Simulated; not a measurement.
# MnSe: convergence with k mesh

Input of the first run (k mesh 3 × 3 × 3); the others differ in this setting and in those tied to it:

File input.yaml:

```yaml
crystal:
  lattice:
    - [0.0, 2.7342916492, 2.7342916492]
    - [2.7342916492, 0.0, 2.7342916492]
    - [2.7342916492, 2.7342916492, 0.0]
  atoms:
    - { symbol: Se, position: [0.5, 0.5, 0.5] }
    - { symbol: Mn, position: [0.0, 0.0, 0.0], spin: 4.0 }
hamiltonian:
  xc: pbe
  pseudopotentials: { kind: paw }
magnetization:
  spin_polarized: true
kpoints:
  mp_grid: { grid: [3, 3, 3] }
scf:
  occupations: { method: gaussian, width: 0.1 }
output:
  forces: true
  stress: true
  eigenvalues: true
```

Potentials or basis: built-in PAW.

The run is started by

```sh
$ dft run input.yaml --threads 2 --pin off --max-ram 5632MiB --backend cpu --events-out ev --progress --plain --runs-dir out
```

The cell is a database's computed one.

Hardware: 2 threads of Arm Neoverse V1, with other jobs on the host.

```csv
k mesh,"energy less the tightest run, at zero smearing (meV/atom)",pressure (GPa),absolute moment (μB),SCF cycles,CPU time (s),peak memory (GiB)
3 × 3 × 3,108.95,-2.63,4.56,11,1.5,0.29
4 × 4 × 4,13.41,-2.57,4.69,11,2,0.3
5 × 5 × 5,0.09,-3.40,4.60,11,2.2,0.3
6 × 6 × 6,-4.24,-2.95,4.66,11,2.8,0.31
8 × 8 × 8,-4.70,-2.55,4.70,12,4.7,0.34
10 × 10 × 10,-2.54,-1.98,4.77,13,7.2,0.36
12 × 12 × 12,-0.52,-1.92,4.77,13,11,0.4
14 × 14 × 14,0.00,-2.10,4.75,12,14,0.44
```

Against the tightest run, the energy stays within 1 meV/atom from 12 × 12 × 12 on. Not settled before the last step: the pressure (to 0.1 GPa), the absolute moment (to 0.02 μB). Meshes of other sizes hit other points, so gaps and Fermi surfaces needn't settle smoothly. The tightest run that finished is the yardstick and may itself not be fully converged.

Caveat, for the tightest run too: a cell with one magnetic atom can't hold antiferromagnetic order, which such compounds often take; semilocal functionals often make such compounds metallic where correlation or magnetic order opens a gap, which also shifts bond lengths.
